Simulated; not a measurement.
CdO2: the effect of functional

CdO2:

```
CELL_PARAMETERS angstrom
3.42925 0.00000 0.00000
-1.71462 2.96982 0.00000
0.00000 0.00000 4.09201
ATOMIC_POSITIONS crystal
Cd 0.00000 0.00000 0.00000
O 0.33333 0.66667 0.24422
O 0.66667 0.33333 0.75578
```

The cell comes from a database or a generator and needn't be the stable form of this composition.

The cell isn't the ideal one: volume scaled by 0.96.

Alike in all runs:

- Program: an electronic-structure code
- Task: single point
- Potentials or basis: built-in PAW
- k mesh: 9 × 9 × 7
- Occupations: fermi-dirac, width 0.05 eV
- Spin: no spin polarisation

```tsv
functional	cutoff	pressure (GPa)	largest force (eV/Å)
LDA	420 eV (not typed: the program's choice for these potentials)	-12.4	0.29
PBE	420 eV (not typed: the program's choice for these potentials)	-2.3	0.12
PBEsol	420 eV (not typed: the program's choice for these potentials)	-7.8	0.11
r2SCAN	500 eV (not typed: the program's choice for these potentials)	?	?
```

Q: What does the run with functional r2SCAN give?

A: Pressure -6.8 GPa; largest force 0.04 eV/Å.

Caveats: the PAW data sets come from PBE, with cores solved anew for the run's functional, which leaves a small shift of forces and pressure (some runs).

Wall-clock times with 3 atoms in the input: LDA single point, 2.1 s; PBEsol single point, 2.3 s; PBE single point, 2.5 s; r2SCAN single point, 6.8 s. They ran on one thread of Intel Xeon at 2.3 GHz. Each time covers all that its run computed. The hosts were shared, so the times are rough. The program was a development build.
